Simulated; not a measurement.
Crystal: HfPd.

```xyz
2
Lattice="3.3056 0.0000 0.0000 0.0000 3.3056 0.0000 0.0000 0.0000 3.3056" Properties=species:S:1:pos:R:3 pbc="T T T"
Hf    0.0000    0.0000    0.0000
Pd    1.6528    1.6528    1.6528
```

The cell comes from a database or a generator and needn't be the stable form of this composition.

| Quantity | Value |
| --- | --- |
| Program | unnamed code |
| Task | relaxation of cell and atoms |
| Functional | PBEsol |
| Dispersion | D3(BJ) |
| Potentials or basis | built-in PAW |
| Cutoff | 420 eV (not typed: the program's choice for these potentials) |
| k mesh | 8 × 8 × 8 |
| Occupations | fermi-dirac, width 0.05 eV |
| Spin | no spin polarisation |

At the start: volume 18.06 Å³/atom.

Problem. How do energy, volume and symmetry change on relaxing?

Solution. It ends after 5 steps and the volume is 17.21 Å³/atom (-4.7 %); space group Pm-3m (No. 221, to 0.05 Å).

The path:
```csv
step,energy change (eV),largest force (eV/Å),volume (Å³)
1,0.0000,0.0000,36.12
2,-0.0425,0.0000,34.66
3,-0.0435,0.0000,34.40
4,-0.0435,0.0000,34.42
5,-0.0430,0.0000,34.42
```

Final structure:
```
CELL_PARAMETERS angstrom
3.25301 0.00000 0.00000
0.00000 3.25301 0.00000
0.00000 0.00000 3.25301
ATOMIC_POSITIONS crystal
Hf 0.00000 0.00000 0.00000
Pd 0.50000 0.50000 0.50000
```

Caveat: the plane-wave basis is chosen anew once the cell has moved, so the energies of steps on either side of that aren't comparable; the PAW data sets come from PBE, with cores solved anew for the run's functional, which leaves a small shift of forces and pressure.

Cost: the PBEsol+D3(BJ) cell relaxation behind this (2 atoms in its input) took 6.6 s of wall time on 2 threads of Arm Neoverse V1, with a peak memory of 0.34 GiB. Launch command: `dft run input.yaml --threads 2 --pin off --max-ram 5632MiB --backend cpu --events-out ev --progress --plain --runs-dir out`. The host was shared, and the program was a development build.
